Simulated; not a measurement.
MoSeS (P-6m2) from a database of computed structures, relaxed with r2SCAN+rVV10, was run under altered settings. All numbers are computed, without spin polarisation but where a row says otherwise.

```yaml
crystal:
  lattice:
    - [12.76636, 0.00000, 0.00000]
    - [0.00000, 1.61830, 2.80298]
    - [0.00000, -1.61830, 2.80298]
  atoms:
    - { symbol: Mo, position: [0.00000, 0.61110, 0.61110] }
    - { symbol: Mo, position: [0.50000, 0.27777, 0.27777] }
    - { symbol: Se, position: [0.63169, 0.61110, 0.61110] }
    - { symbol: Se, position: [0.36831, 0.61110, 0.61110] }
    - { symbol: S, position: [0.12033, 0.27777, 0.27777] }
    - { symbol: S, position: [0.87967, 0.27777, 0.27777] }
```

The base run's other keys:
```yaml
kpoints:
  mp_grid: { grid: [2, 4, 4] }
hamiltonian:
  xc: hse06
scf:
  occupations: { method: fixed }
  n_extra_bands: 5
```

It takes 25 iterations with 2299 plane waves at 420 eV and 8 k points, and leaves a mean stress of -2.42 GPa. The gap over this mesh is 1.609 eV. It ran on 4 threads of Arm Neoverse N1 (shared host).

Outcomes, with energy and stress as changes against the base:
```tsv
setting	outcome	ΔF (meV/atom)	Δ mean stress (GPa)	gap on the mesh (eV)	iterations	wall time
PBE hybrid, exx coeff 0.05, omega 0.2078 1/Å	converged	–	+3.7	1.216	17	36 s
scf.occupations: gaussian 0.05	converged	0.0	0.0	1.609	25	45 s
```
A dash marks a value that wasn't obtained or can't be compared. Stress is positive in compression. The base took 46 s. The base's mesh is coarse for a hybrid, so its own values aren't converged.

- PBE hybrid, exx coeff 0.05, omega 0.2078 1/Å. That is 5 % exact exchange, screened with ω = 0.2078 1/Å, against HSE06's 25 % screened at 0.208 1/Å. The mean stress moves by +3.7 GPa and the gap on the mesh by -0.392 eV (to 1.216). Totals of different functionals aren't comparable.

Within 1 meV an atom, 0.1 GPa and 0.005 eV of the base stay: scf.occupations: gaussian 0.05.

The runs are scalar-relativistic, without spin-orbit coupling.

The stress of a hybrid is loosely converged in these runs.

The meshes of the hybrids are coarse, so their gaps aren't converged to the digits shown.
